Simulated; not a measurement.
## Compressing RuSb$_{2}$: a fit and a missing row

RuSb$_{2}$, Pnnm, a = 5.957 Å, b = 6.664 Å, c = 3.176 Å. The structure is a COD entry; whether it is the stable form wasn't checked. The program: PBEsol, PAW, 420 eV, Γ-centred 6×6×12 mesh on 6 atoms, Gaussian smearing 0.10 eV; no spin polarisation. Shape and atoms are relaxed at each volume; pressure is positive in compression.

```
V (Å³/atom) P (GPa)
     19.751        ?
     20.382     4.24
     21.012    -0.01
     21.642    -3.54
     22.273    -6.51
```

Take V0 = 21.012 Å³/atom, count pressures from its P0 = -0.01 GPa, fit the third-order Birch–Murnaghan form to the other rows, and predict the missing pressure.

With the Eulerian strain f = ½[(V0/V)^(2/3) − 1] and y = (P − P0)/[3f(1 + 2f)^(5/2)], the form is the line y = B0 + 1.5 B0 (B0′ − 4) f. Rows (f, y): 0.01025, 131.4; -0.00975, 126.8; -0.01905, 125.3. Means f = -0.006183, y = 127.83; Σ(Δf)² = 0.0004483, ΣΔfΔy = 0.09489; the slope is their ratio. y = 129.1 + 211.7 f GPa, so B0 = 129.1 GPa and B0′ = 4 + 2 × (211.7)/(3 × 129.1) = 5.09. At V = 19.751, f = 0.02106, y = 133.56 and P = 9.35 GPa. The run gave 9.29 GPa, so the fit is 0.06 GPa too high, a small miss on the scale of the series. The form still works here, 33 % of the fitted range beyond its end.

Wall time of the runs with 6 atoms in the input, where recorded: PBEsol fixed-volume relaxation (7 runs), 71 to 95 s each on 2 threads of Intel Xeon Platinum 8259CL (Skylake/Cascade Lake); PBEsol cell relaxation, 1.9 min on one thread of Arm Neoverse V2. This isn't a like-for-like benchmark. The hosts were shared, so the times are rough. The program was a development build.
